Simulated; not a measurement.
# Cr-53 NMR of the central transition in CrHgO4

Cell: a Materials Project structure (computed, not necessarily an observed phase).

Space group P2_1/c (No. 14); a = 5.5323, b = 8.4704, c = 8.8265 Å, β = 124.41°.

```
site  Wyckoff  site symmetry       x       y       z
  Cr       4e              1  0.3914  0.3109  0.1616
  Hg       4e              1  0.9107  0.4611  0.6641
  O9       4e              1  0.7258  0.2791  0.2208
 O13       4e              1  0.2313  0.4333  0.9917
 O17       4e              1  0.2030  0.3602  0.6027
 O21       4e              1  0.4080  0.1138  0.8433
```

One atom of each set is listed.

Level of theory: DFT, PBE, plane waves and PAW, scalar-relativistic, 420 eV cutoff, Γ-centred 5×3×4 k-points, Fermi–Dirac smearing 0.02 eV.

Cr-53 has I = 3/2 and Q = -150.0 mb (Pyykkö 2018); at 23.5 T its Larmor frequency is ν₀ = 56.7 MHz. Only the quadrupole interaction is simulated: positions count from each site's isotropic chemical shift, and shift anisotropy, dipolar and J coupling are left out.

(1) Simulate the second-order pattern (static powder, Gaussian broadening 7 kHz) of site Cr (4 O at 1.61–1.69 Å).

## Answers

(1) The calculation gives C_Q = -8.44 MHz and η = 0.38, so ν_Q = 4.22 MHz and the centre of gravity lies at -581 ppm (-32.9 kHz).

| offset (kHz) | height |
| --- | --- |
| -158.7 | 0 |
| -152.4 | 0 |
| -146.0 | 13 |
| -139.7 | 38 |
| -133.3 | 43 |
| -127.0 | 44 |
| -120.6 | 46 |
| -114.3 | 48 |
| -107.9 | 50 |
| -101.6 | 53 |
| -95.2 | 56 |
| -88.8 | 59 |
| -82.5 | 64 |
| -76.1 | 72 |
| -69.8 | 88 |
| -63.4 | 97 |
| -57.1 | 80 |
| -50.7 | 70 |
| -44.4 | 65 |
| -38.0 | 62 |
| -31.7 | 60 |
| -25.3 | 59 |
| -19.0 | 58 |
| -12.6 | 58 |
| -6.2 | 58 |
| 0.1 | 56 |
| 6.5 | 49 |
| 12.8 | 48 |
| 19.2 | 51 |
| 25.5 | 56 |
| 31.9 | 64 |
| 38.2 | 83 |
| 44.6 | 100 |
| 50.9 | 64 |
| 57.3 | 49 |
| 63.7 | 43 |
| 70.0 | 36 |
| 76.4 | 12 |
| 82.7 | 0 |
| 89.1 | 0 |

The run took 95 s of wall time (96 s of CPU time) and 1.2 GiB at its peak, on 1 thread of Intel Xeon Platinum 8488C (Sapphire Rapids) (x86_64; 2 cores open to the job, memory cap 3.0 GiB, no GPU), a shared host with a load of 0.6 a core.
